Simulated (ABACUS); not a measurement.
BAs:

```xyz
2
Lattice="0.0000 2.3885 2.3885 2.3885 0.0000 2.3885 2.3885 2.3885 0.0000" Properties=species:S:1:pos:R:3 pbc="T T T"
As    3.5827    3.5827    3.5827
B     0.0000    0.0000    0.0000
```

| Item | Value |
| --- | --- |
| Program | ABACUS 3.10.1 |
| Task | single point |
| Functional | PBE |
| Potentials or basis | PseudoDojo NC SR 0.4.1 PBE standard |
| Cutoff | 1361 eV |
| Density cutoff | 5442 eV |
| Basis | DZP LCAO (the cutoffs set its grid) |
| k mesh | 10 × 10 × 10 |
| Occupations | fermi-dirac, width 0.05 eV |
| Spin | no spin polarisation |

On this cell: pressure 5.6 GPa; largest force zero by symmetry; band gap on the k mesh 1.24 eV, indirect (least direct gap 3.32 eV).

The same run follows on a disturbed copy (atoms moved at random, drawn with an rms of 0.05 Å):

```xyz
2
Lattice="0.0000 2.3885 2.3885 2.3885 0.0000 2.3885 2.3885 2.3885 0.0000" Properties=species:S:1:pos:R:3 pbc="T T T"
As    3.5380    3.5381    3.5809
B    -0.0887   -0.0276   -0.0453
```

Task: What does the disturbed cell give?

Result: The energy moves by +17.6 meV/atom; pressure 5.8 GPa; largest force 1.074 eV/Å; band gap on the k mesh 0.70 eV, indirect (least direct gap 2.43 eV).

Forces on the atoms (eV/Å):
```
As  -0.750  0.209 -0.740
B    0.750 -0.209  0.740
```

Stress tensor (GPa, compression positive):
```
 5.76  2.16 -0.58
 2.16  5.92  2.19
-0.58  2.19  5.76
```

Caveats: the atomic orbitals were generated for these runs and aren't a published set; the basis of atomic orbitals isn't converged, which shifts pressures, moduli and gaps.

A k mesh can miss the band edges.

Cost: of two timed runs behind this (PBE single point; inputs of 2 atoms), the shorter took 3.5 s of wall time and the longer 7.1 s, on 4 MPI ranks of Intel Xeon Platinum 8581C (Emerald Rapids). Launch command: `OMP_NUM_THREADS=1 mpirun -np 4 abacus > log`. The hosts were shared with other jobs.
